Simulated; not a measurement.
Mn3Si:

```xyz
4
Lattice="0.0000 2.8610 2.8610 2.8610 0.0000 2.8610 2.8610 2.8610 0.0000" Properties=species:S:1:pos:R:3 pbc="T T T"
Mn    4.2915    4.2915    4.2915
Mn    1.4305    1.4305    1.4305
Mn    2.8610    2.8610    2.8610
Si    0.0000    0.0000    0.0000
```

Base run:

| Item | Value |
| --- | --- |
| Program | unnamed code |
| Functional | PBEsol |
| Potentials or basis | built-in PAW |
| Cutoff | 420 eV (not typed: the program's choice for these potentials) |
| k mesh | 7 × 7 × 7 |
| Occupations | fermi-dirac, width 0.05 eV |
| Spin | collinear spin, ferromagnetic start |
| Starting moments | [8.0, 8.0, 8.0, 0.0] μB |
| Fixed moment | 24 μB |

Its results: pressure 244.0 GPa; site moments Mn +5.34, +5.35; Si +2.19 μB.

Q: After a change of settings the same cell gave: pressure 42.9 GPa; site moments Mn +3.52, +3.76; Si +0.11 μB. Which change was it?
A. fixed moment from 24 μB to 15 μB; moments at the start from [8.0, 8.0, 8.0, 0.0] to [5.0, 5.0, 5.0, 0.0]
B. fixed moment from 24 μB to 12 μB; moments at the start from [8.0, 8.0, 8.0, 0.0] to [4.0, 4.0, 4.0, 0.0]
C. fixed moment from 24 μB to 9 μB; moments at the start from [8.0, 8.0, 8.0, 0.0] to [3.0, 3.0, 3.0, 0.0]
D. fixed moment from 24 μB to 6 μB; moments at the start from [8.0, 8.0, 8.0, 0.0] to [2.0, 2.0, 2.0, 0.0]

A: B.

Caveats: the pressure on the cell as given is tens of GPa; the total moment is fixed, so each spin has its own Fermi level; the PAW data sets come from PBE, with cores solved anew for the run's functional, which leaves a small shift of forces and pressure; the thresholds are loose for stress.

Timing: 7 timed runs behind this (PBEsol single point; inputs of 4 atoms) took 2.4 to 3.1 s of wall time each (median 2.8 s), on 2 threads of AMD EPYC 7R43 (Zen 3). Launch command: `dft run input.yaml --threads 2 --pin off --max-ram 5632MiB --backend cpu --events-out ev --progress --plain --runs-dir out`. The hosts were shared with other jobs. The program was a development build.
